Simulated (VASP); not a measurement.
Runs of VASP 6.6.1 on BaO2. The structure is tetragonal, space group I4/mmm (No. 139). Conventional cell: a = 3.802 Å, b = 3.802 Å, c = 6.779 Å, α = 90.00°, β = 90.00°, γ = 90.00°. Ba (site symmetry 4/mmm) is surrounded by 10 O at 2.65 to 2.79 Å. O (site symmetry 4mm) is surrounded by 1 O at 1.48 Å. 

```tsv
level	gap on the mesh (eV)	pressure (GPa)	relaxed volume (Å³/atom)
vdW-DF-cx	2.23	0.0	16.59
BEEF-vdW	2.57	0.0	17.70
optB88-vdW	2.39	0.1	17.00
vdW-DF2	2.60	0.0	18.25
optB86b-vdW	2.29	0.0	16.80
vdW-DF	(a)	0.0	(c)
rev-vdW-DF2	2.24	0.0	(b)
```

Alike in all rows: task relaxation of cell and atoms; potentials or basis VASP PAW PBE potentials, release 64 (Ba_sv, O); no spin polarisation; cell relaxed; k mesh 10 × 10 × 10; cutoff (eV) 600; smearing fermi-dirac 0.05 eV.

Task: Fill in the values left out.

Result: (a) 2.63; (b) 16.85; (c) 18.11.

Caveats: the PAW data sets were made with another functional, which shifts forces and pressure a little; spin-orbit coupling is left out, which moves the levels of the heavy elements; the volume moved by +12 % from the deposited cell, more than functionals usually miss (some runs); the volume moved by +11 % from the deposited cell, more than functionals usually miss (some runs).

A k mesh can miss the band edges, and the runs leave out spin-orbit coupling on Ba.

Cost: 7 timed runs behind this (inputs of 3 atoms) needed 7.3 to 10 min of wall time each (median 9.3 min), on one MPI rank of Intel Xeon 6975P-C (Granite Rapids). Of these: optB88-vdW cell relaxation, 7.3 min; vdW-DF2 cell relaxation, 10 min. Launch command: `mpirun -np 1 vasp_std > vasp.out`. The times give a sense of scale, and aren't a controlled comparison. The hosts were shared with other jobs, which can slow a run.
